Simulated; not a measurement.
Input and command of a calculation (plane waves; scalar-relativistic PAW potentials unless the input names others):

```yaml
crystal:
  lattice:
    - [3.749573, 0.0, 0.0]
    - [0.0, 3.749573, 0.0]
    - [0.0, 0.0, 3.022894]
  atoms:
    - { symbol: Ca, position: [0.0, 0.0, 0.5] }
    - { symbol: F, position: [-0.0600068328, 0.4399931672, 0.0] }
    - { symbol: F, position: [0.5, 0.0, 0.0] }
basis:
  ecutwfc: "300 eV"
  precision: f64
  xc_grid: 3
kpoints:
  mp_grid: { grid: [6, 6, 8] }
hamiltonian:
  xc: r2scan
scf:
  occupations: { method: gaussian, width: 0.05 }
  eigensolver: { kind: davidson }
output:
  forces: true
  eigenvalues: true
  stress: true
```

```bash
dft run input.yaml --threads 1 --pin off --max-ram 2560MiB --backend cpu --events-out ev --progress --plain --runs-dir out
```

Abridged log:
```
Warning: basis.ecutwfc = 300 eV is below the records' recommended 500 eV, and the density's cutoff is lower with it unless basis.ecutrho_ratio is high enough to keep the records' density cutoff: compare with a run at a higher cutoff
Pseudopotentials: kind: paw
Pseudopotential: Ca, paw, valence charge 10, recommended cutoff 500 eV (meta_gga)
Pseudopotential: F, paw, valence charge 7, recommended cutoff 500 eV (meta_gga)
Functional definition: r2SCAN
Crystal: 3 atoms, lattice volume = 42.500 Å³
Basis set: ecut = 300 eV, 513 PW (Γ), exchange–correlation on 72×72×54 points (27 copies of the dense FFT grid, shifted against one another)
Bands: 16, of which v1, the nominal top of the filled ones, is band 12 counted from 1 (11 counted from 0)
Symmetry: 2 space group operations
Space group: Pm (ITA 6), of the structure as read, at distance tolerance 3.5e-5 Å
k-points: 100 of 288 (time reversal used)
Initial density: superposition of atomic densities (neutral atoms: chi_scale 0, normalization atom), corrected by the library's trained network
Initial wavefunctions: pseudopotential atomic-orbital guess
Functional: x = r2scan, c = r2scan; τ floored in thin density (d = 2e-4 eV/Å³)
SCF iter   1: F=—  HF=-3445.839755 eV  |F-HF|=—  |Δ(HF+E_count)|=         —  Δρ=2.41e-2  dr2=5.38e-2  dr2_τ=1.06e-1  ethr=1.77e-3  ⟨swp⟩=10.9  Hψ=8340  notcnv=0
SCF iter   2: F=—  HF=-3445.924433 eV  |F-HF|=—  |Δ(HF+E_count)|=   8.47e-2  Δρ=1.05e-2  dr2=1.12e-2  dr2_τ=6.68e-3  ethr=2.24e-4  ⟨swp⟩=3.6  Hψ=3883  notcnv=0  defer=44
SCF iter   3: F=—  HF=-3445.926754 eV  |F-HF|=—  |Δ(HF+E_count)|=   2.32e-3  Δρ=3.47e-3  dr2=2.47e-3  dr2_τ=3.68e-4  ethr=4.67e-5  ⟨swp⟩=4.0  Hψ=3895  notcnv=0  defer=17
automatic band count: iteration 3 solves 15 bands in place of 16: the levels show a gap, and the empty bands left out lie too high to hold charge; the band table lists the bands solved (type scf.n_extra_bands for more)
SCF iter   4: F=—  HF=-3445.926078 eV  |F-HF|=—  |Δ(HF+E_count)|=   6.77e-4  Δρ=6.58e-4  dr2=8.15e-5  dr2_τ=4.05e-5  ethr=3.35e-7  ⟨swp⟩=3.5  Hψ=6630  notcnv=0
SCF iter   5: F=—  HF=-3445.926103 eV  |F-HF|=—  |Δ(HF+E_count)|=   2.58e-5  Δρ=1.67e-4  dr2=5.33e-6  dr2_τ=1.47e-6  ethr=3.35e-7  ⟨swp⟩=2.9  Hψ=2903  notcnv=0
SCF iter   6: F=—  HF=-3445.926105 eV  |F-HF|=—  |Δ(HF+E_count)|=   1.85e-6  Δρ=2.42e-5  dr2=2.29e-7  dr2_τ=3.45e-8  ethr=2.22e-8  ⟨swp⟩=3.3  Hψ=3370  notcnv=0
SCF iter   7: F=-3445.926105 eV  HF=-3445.926105 eV  |F-HF|=4.69e-8  |Δ(HF+E_count)|=   2.36e-8  Δρ=1.27e-5  dr2=5.66e-8  dr2_τ=4.66e-9  ethr=9.53e-10  ⟨swp⟩=3.0  Hψ=3630  notcnv=0
SCF 1 converged in 7 iterations: F = -3445.926105 eV  dr2 = 5.66e-8
  Residual-converged pass: ⟨swp⟩=3.0  Hψ=3347  notcnv=0  max |occ|·‖R‖ = 6.6e-6 eV (tolerance 6.7e-6 eV) dr2=5.86e-8  dr2_τ=4.79e-9  dr2_onsite=4.36e-9  max |Δocc| = 0.0e0
SCF converged after 7 iterations
Free energy (F): -3445.926105 eV
Harris-Foulkes:  -3445.926105 eV  (|F-HF|=4.69e-8)
Internal energy: -3445.926105 eV  (E = F + TS)
E sigma→0 (E₀):  -3445.926105 eV
Fermi energy:    6.123919 eV
--- Forces (eV/Å), atoms counted from 1 ---
  atom   1  Ca    -0.14791142    -0.50278744     0.00000000
  atom   2  F      1.01402460     1.35558088     0.00000000
  atom   3  F     -0.86602545    -0.85257642     0.00000000
--- Stress (GPa, compression-positive) ---
       -1.810516       2.495393       0.000000
        2.495393       0.904780       0.000000
        0.000000       0.000000      -1.474166
  P = ⅓ Tr σ = -0.7933 GPa (-7.933 kbar)
```

Apart from outputs and empty bands, the input differs from a reference run on usual settings in basis.ecutwfc: 500 → "300 eV"; scf.eigensolver.kind: not typed → "davidson"; basis.precision: not typed → "f64"; basis.xc_grid: not typed → 3. The reference, at the same geometry (not necessarily relaxed), gave pressure -0.87 GPa, largest force 1.596 eV/Å, gap on the mesh 5.89 eV. This run converged in 7 SCF iterations (reference: 7) with an energy at zero smearing 396 meV/atom above the reference's, pressure -0.79 GPa, largest force 1.693 eV/Å, gap on the mesh 5.92 eV. Its cutoff is looser than usual, and the result moved.

Time: 9.8 s on 1 thread of Arm Neoverse V2 (shared host), peak memory 0.31 GiB.